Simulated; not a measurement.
GdTe: the change of energy less free atoms and pressure with volume scale

Results calculated with an electronic-structure code, not measured. Periodic Kohn-Sham DFT of a crystal at fixed atoms, scaled to volume_scale times the given cell; pressure positive in compression, energy less spherical unpolarised free atoms, largest_vzz the field gradient of largest size among the nuclei.

The cell before it is scaled or strained (space group Fm-3m, No. 225):
```
GdTe
1.0
      0.0000     3.1129     3.1129
      3.1129     0.0000     3.1129
      3.1129     3.1129     0.0000
Gd Te
1 1
Direct
  0.00000 0.00000 0.00000
  0.50000 0.50000 0.50000
```

Settings of every row: method all-electron LAPW; functional PBE; relativity scalar; k mesh 9x9x9; filling fermi-dirac; smearing width 0.05 eV; basis error target 1 meV/atom; nucleus gaussian.

Atom:
```
element  start moment (bohr magneton)
     Gd                             7
     Te                             0
```

Limits: no spin-orbit coupling on heavy atoms; open f shell, the state may not be the lowest; the cell comes from a prototype or a list of computed structures and needn't be the stable phase; with one magnetic atom in the cell only parallel moments are possible.

```
row  volume scale  V (Å³/atom)  energy less free atoms (eV/atom)  pressure (GPa)  cell moment (bohr magneton)
  1        0.9405        28.37                          -10.0145           4.952                        6.824
  2          0.98       29.561                          -10.0405           2.164                        6.819
  3             1       30.165                          -10.0464            0.97                        6.816
  4          1.02       30.768                                 ?               ?                            ?
  5          1.06       31.974                          -10.0401           -1.91                        6.812
```

Question: what energy less free atoms and pressure should row 4 give?

Worked fit of energy less free atoms. Take u = (V_r/V)^(2/3) − 1 with V_r = 29.863 Å³ an atom, which is twice the finite (Eulerian) strain; such expansions in the strain, on which the Birch-Murnaghan equation of state is built, carry the rest volume and the bulk modulus. The shown rows have u = 0.03478, 0.0068, -0.00669, -0.04451. Least squares give energy less free atoms = −10.04401 + 0.4377 × u + 11.809 × u² eV/atom; a straight line predicts inner rows, each left out in turn, worse (root mean square 0.012 against 2.3e-05 eV/atom). All shown rows lie on it to the printed digit. The withheld row has u = -0.01971, so the fit gives −10.04401 + 0.4377 × (-0.01971) + 11.809 × (-0.01971)² = -10.0480 eV/atom.

The calculation gave -10.048 eV/atom. The fit meets it to the printed digit.

Worked fit of pressure. Take u = (V_r/V)^(2/3) − 1 with V_r = 29.863 Å³ an atom, which is twice the finite (Eulerian) strain; such expansions in the strain, on which the Birch-Murnaghan equation of state is built, carry the rest volume and the bulk modulus. The shown rows have u = 0.03478, 0.0068, -0.00669, -0.04451. Least squares give pressure = 1.5508 + 88.986 × u + 252.6 × u² GPa; a straight line predicts inner rows, each left out in turn, worse (root mean square 0.26 against 0.0071 GPa). The rows lie off it by 0.001, -0.004, 0.003, 0.000. The withheld row has u = -0.01971, so the fit gives 1.5508 + 88.986 × (-0.01971) + 252.6 × (-0.01971)² = -0.105 GPa.

The calculation gave -0.099 GPa. The fit lies 0.006 GPa (6.1 % of the value, 0.087 % of the column's range) below it; its largest miss of a shown row is 0.004 GPa.

The other values of row 4: cell moment 6.815 bohr magneton.

Run times: 5 timed runs behind this (inputs of 2 atoms) needed 56 to 75 s of wall time each (median 57 s), on one thread (processor not recorded). Launch command: `dft run input.yaml --threads 1 --pin off --max-ram 3072MiB --backend cpu --events-out ev --progress --plain --runs-dir out`. The program was a development build.
